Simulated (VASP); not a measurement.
Runs of VASP 6.6.1 on Ni. Symmetry: Fm-3m, No. 225, cubic system. Conventional cell: a = 3.524 Å, b = 3.524 Å, c = 3.524 Å, α = 90.00°, β = 90.00°, γ = 90.00°. Around Ni (site symmetry m-3m) lie 12 Ni at 2.49 Å. 

```csv
task,cell,gap on the mesh (eV),pressure (GPa),moment (μB)
single point,a relaxed cell with its volume scaled by 0.97,none,8.2,0.59
relaxation of cell and atoms,relaxed,none,0.0,0.60
single point,a relaxed cell with its volume scaled by 0.94,none,18.1,0.58
single point,"Fm-3m, 10.03 Å³/atom",none,0.0,0.60
single point,a relaxed cell with its volume scaled by 1.09,none,-17.6,0.61
single point,a relaxed cell with its volume scaled by 1.03,none,(a),0.60
single point,a relaxed cell with its volume scaled by 0.91,none,29.9,0.56
single point,a relaxed cell with its volume scaled by 1.06,none,(b),0.61
```

Alike in all rows: level LDA; potentials or basis VASP PAW LDA potentials, release 64 (Ni); spin collinear, ferromagnetic start; k mesh 20 × 20 × 20; cutoff (eV) 520; smearing gaussian 0.1 eV.

Question: Estimate the missing entries.

Answer: (a) -6.9; (b) -12.8.

Caveats: so large a pressure means that the cell lies far from this level's equilibrium, or that cutoff or potentials fall short (some runs); the pressure on the cell as given is tens of GPa (some runs).

A gap of «none» marks a metal or a gap under the smearing width.

Wall times: LDA single point (7 runs), 35 to 52 s each; LDA cell relaxation, 2.7 min. They ran on one MPI rank of Intel Xeon Platinum 8488C (Sapphire Rapids). Launch command: `mpirun -np 1 vasp_std > vasp.out`. The times give a sense of scale, and aren't a controlled comparison. The hosts were shared with other jobs.
